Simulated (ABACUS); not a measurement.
InAg under changes of volume

One of the cells (20.797 Å³/atom); the others are scaled copies at fixed shape and fractional positions:

```
CELL_PARAMETERS angstrom
3.46479 0.00000 0.00000
0.00000 3.46479 0.00000
0.00000 0.00000 3.46479
ATOMIC_POSITIONS crystal
In 0.50000 0.50000 0.50000
Ag 0.00000 0.00000 0.00000
```

The cell comes from a database or a generator and needn't be the stable form of this composition.

- Program: ABACUS 3.10.1
- Functional: PBE
- Potentials or basis: PseudoDojo NC SR 0.4.1 PBE standard
- Cutoff: 1116 eV
- Density cutoff: 4463 eV
- Basis: plane waves
- k mesh: 8 × 8 × 8
- Occupations: fermi-dirac, width 0.05 eV
- Spin: no spin polarisation

```tsv
volume (Å³/atom)	energy over the lowest point (meV/atom)	pressure (GPa)
19.549	40.12	7.1
19.965	23.82	5.2
20.381	?	?
20.797	4.84	2.1
21.213	0.92	0.9
21.629	0.00	-0.2
22.045	1.70	-1.2
```

Q: What does the run at 20.381 Å³/atom give?

A: Energy over the lowest point 12.28 meV/atom; pressure 3.5 GPa.

Worked out: A Birch-Murnaghan fit of order 3 (a polynomial in V^(-2/3)) to the other rows has its minimum at 21.56 Å³/atom with B0 = V·E''(V) = 53 GPa and B' = 7.1. It gives 12.28 meV/atom at 20.381 Å³/atom, against the run's 12.28, and -dE/dV = 3.6 GPa, against 3.5.

Energies are extrapolated to zero smearing.

Run times: 7 timed runs behind this (PBE equation of state; inputs of 2 atoms) took 7.7 to 8.1 s of wall time each (median 7.9 s), on 4 MPI ranks of Intel Xeon Platinum 8488C (Sapphire Rapids). Launch command: `OMP_NUM_THREADS=1 mpirun -np 4 abacus > log`. The hosts were shared with other jobs.
